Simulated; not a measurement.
## Two inputs for K3HS2O8

Cell: a Materials Project structure (computed, not necessarily an observed phase).

Space group C2/m (No. 12); a = 9.7549, b = 5.8372, c = 7.8040 Å, β = 110.11°.

| site | Wyckoff | site symmetry | x | y | z |
| --- | --- | --- | --- | --- | --- |
| K1 | 4i | m | 0.2028 | 0.0000 | 0.6119 |
| K3 | 2a | 2/m | 0.0000 | 0.0000 | 0.0000 |
| H | 2b | 2/m | 0.5000 | 0.0000 | 0.0000 |
| S | 4i | m | 0.4203 | 0.0000 | 0.2326 |
| O7 | 8j | 1 | 0.4930 | 0.7898 | 0.7002 |
| O9 | 4i | m | 0.7177 | 0.0000 | 0.7286 |
| O13 | 4i | m | 0.3813 | 0.0000 | 0.0212 |

One atom of each set is listed; the run and its k-mesh use a cell of 14 atoms with edges of 5.68, 5.68, 7.80 Å.

Reference run. Computed with an electronic-structure code: DFT, PBE, plane waves and PAW, scalar-relativistic, 420 eV cutoff, Γ-centred 4×4×3 k-points, Fermi–Dirac smearing 0.02 eV.

(1) The input is changed as follows: `basis.ecutrho_ratio`: not typed → 1; `scf.max_iter`: not typed → 75. What happens to V_zz (10²¹ V/m²) and η?

Answers

(1) 

```csv
site,V_zz reference,η reference,V_zz changed,η changed
K1,0.81,0.84,0.96,0.81
K3,-1.94,0.44,-2.04,0.44
H,-0.33,0.94,0.50,0.50
S,3.04,0.05,3.08,0.07
O7,13.08,0.05,11.71,0.04
O9,13.11,0.07,11.66,0.08
O13,13.41,0.63,11.87,0.62
```

The largest change of V_zz along a kept axis is on O13, from 13.41 to 11.87. In per cent, |V_zz| changes by +5 to +19 on K, +1 on S, -12 to -10 on O (all sites that start above 0.5). On H the largest principal value lies along another axis in the second run, so the two V_zz can't be compared directly. SCF iterations: 7 and 9. New warnings: cutoff below recommended. The changed input holds a density cutoff far too low, so its numbers aren't properties of the crystal.

On the reference run: The largest force is 0.3 eV/Å, so the atoms aren't at the calculated equilibrium and relaxing them would move these values.

Run times: of two timed runs behind this (inputs of 14 atoms), the shorter took 19 s of wall time and the longer 29 s, on one thread of Arm Neoverse V1. Launch command: `dft run input.yaml --threads 1 --pin off --max-ram 2560MiB --backend cpu --events-out ev --progress --plain --runs-dir out`. The hosts were shared, so the times are rough. The program was a development build.
